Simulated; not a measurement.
Input and command of a plane-wave DFT calculation:

```yaml
crystal:
  lattice:
    - [5.4209769259, 0.0, 0.0]
    - [0.0, 5.4209769259, 0.0]
    - [0.0, 0.0, 5.4209769259]
  atoms:
    - { symbol: Cs, position: [0.0, 0.0, 0.0] }
    - { symbol: Hg, position: [0.5, 0.5, 0.5] }
    - { symbol: Br, position: [0.0, 0.5, 0.5] }
    - { symbol: Br, position: [0.5, 0.0, 0.5] }
    - { symbol: Br, position: [0.5, 0.5, 0.0] }
basis:
  ecutwfc: 420
kpoints:
  mp_grid: { grid: [6, 6, 6] }
hamiltonian:
  xc: pbesol
scf:
  occupations: { method: gaussian, width: 0.1 }
output:
  forces: true
  stress: true
  eigenvalues: true
  write_density: true
  write_potential: true
  elf: true
  volumetric_format: npy
```

```bash
dft run input.yaml --threads 1 --pin off --max-ram 2560MiB --backend cpu --events-out ev --progress --plain --runs-dir out
```

Processor: Arm Neoverse V2, 1 thread, on a host shared with other jobs.

Question: How long does it run, and how much memory does it take?

Answer: About 6.9 s on 1 thread of Arm Neoverse V2 (shared host), peak memory 0.42 GiB. It solves 30 bands at 20 k points (the mesh reduced by symmetry) with about 3119 plane waves, in 7 SCF iterations.
